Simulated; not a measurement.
**A film clamped to a substrate in ScAl**

Level of theory: DFT r2SCAN, scalar-relativistic, plane waves, PAW. Settings: plane waves to 500 eV, k-mesh 14×14×14 (Γ-centred), Gaussian smearing 0.15 eV. No spin polarisation. Energies are free energies at this smearing, counted from the undisturbed cell; pressure is positive in compression.

The starting cell (as given, not relaxed at this level; it stands at 0.0 GPa, and it needn't be the usual structure):

```yaml
crystal:
  lattice:
    - [3.37035, 0.00000, 0.00000]
    - [0.00000, 3.37035, 0.00000]
    - [0.00000, 0.00000, 3.37035]
  atoms:
    - { symbol: Sc, position: [0.50000, 0.50000, 0.50000] }
    - { symbol: Al, position: [0.00000, 0.00000, 0.00000] }
```

The cell (2 atoms, V0 = 38.28 Å³) is strained by p along both x and y and by q along z, fractional coordinates fixed. τp = (1/V0) ∂E/∂p = (σxx + σyy)(1 + p)(1 + q) and τq = (1/V0) ∂E/∂q = σzz(1 + p)², with tension positive.

```
     p q  ΔE (meV/atom)  τp (GPa)  τq (GPa)
 0.000   0.000           0.00      0.05      0.02
-0.025   0.000          13.40     -9.32     -3.92
 0.025   0.000          12.15      7.86      3.42
 0.000  -0.025           3.84     -3.69     -2.69
 0.000   0.025           3.45      3.63      2.21
```

**Question.** Get the second derivatives of the energy density.

**Answer.** Central differences give A = ∂τp/∂p = 344 GPa (C11 + C22 + 2 C12), C = ∂τq/∂q = 98 GPa (C33) and the cross term B = ∂τq/∂p = 147 GPa (C13 + C23); ∂τp/∂q = 146 GPa must equal B, and any difference shows higher-order terms. The ions are clamped. In a cubic crystal C11 = C = 98, C12 = B/2 = 73 GPa and A should be 2(C11 + C12) = 343 GPa; the bulk modulus is (C11 + 2 C12)/3 = 82 GPa.

**Question.** A film of this crystal grows with z along the normal on a substrate that imposes p. How does its thickness respond, and what does the misfit cost?

**Answer.** Count p and q from the stress-free cell. A free surface needs τq = 0, so q = −(B/C) p = -1.50 p. The energy density left is (A − B²/C) p²/2 = M p², with the biaxial modulus M = 62 GPa; a misfit of 1 % costs 0.74 meV/atom, against 2.05 meV/atom if the thickness were held.

In a metal these slopes depend on the k mesh and the smearing.

The film thins strongly under in-plane tension because this CsCl-type cell resists a change of volume far more than a tetragonal distortion: C11 is 98 GPa and C12 is 73 GPa. The nearest Sc-Al contacts lie along the body diagonals, whose length a volume-conserving tetragonal strain leaves unchanged to first order. Central forces between nearest neighbours therefore barely oppose it, and the remaining stiffness probably comes from like-atom second neighbours and the band energy. Letting the thickness respond thus cuts the cost of a 1 % misfit from 2.05 to 0.74 meV/atom. The response of -1.50 still falls short of volume conservation, so a stretched film ends up slightly expanded.

Clamping the ions costs nothing here, since both sites remain inversion centres under these strains and feel no internal force. The positive tetragonal stiffness shows resistance to this one distortion only; C44 is not probed, so neither full elastic stability nor the misfit energy of other film orientations follows.

Cost: 25 of the runs behind this (r2SCAN single point; inputs of 2 atoms) needed 11 to 36 s of wall time each (median 29 s), on one thread of Intel Xeon at 2.5 GHz (Skylake/Cascade Lake). Launch command: `dft run input.yaml --threads 1 --pin off --max-ram 2560MiB --backend cpu --events-out ev --progress --plain --runs-dir out`. The hosts were shared with other jobs. The program was a development build.
